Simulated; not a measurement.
Zn:

```
Zn
1.0
     2.26817   -1.30849    0.00000
     2.26817    1.30849    0.00000
    -1.59172    0.00000    7.30041
Zn
3
Cartesian
  2.9969 0.0000 2.4420
  -0.0523 0.0000 4.8584
  0.0000 0.0000 0.0000
```

This isn't the form of Zn at room conditions, which is hcp.

Base run:

```yaml
Program: an electronic-structure code
Functional: r2SCAN
Potentials_or_basis: all-electron LAPW, scalar-relativistic
Cutoff: 256 eV
Density_cutoff: 1023 eV
Basis_error_allowed: 0.002 eV/atom
k_mesh: 12 × 12 × 4
Occupations: fermi-dirac, width 0.05 eV
Spin: no spin polarisation
```

Its results: pressure -0.1 GPa; largest force 0.005 eV/Å.

**Question.** The run is repeated on the same cell with these changes: functional from r2SCAN to LDA. What comes out?

**Answer.** Pressure -5.2 GPa; largest force 0.009 eV/Å.

Not every run made on this cell is shown here.

Wall-clock times with 3 atoms in the input: LDA band structure, 31 s; r2SCAN band structure, 35 s. They ran on 2 threads of Arm Neoverse V2. The times give a sense of scale, and aren't a controlled comparison. The hosts were shared, and the program was a development build.
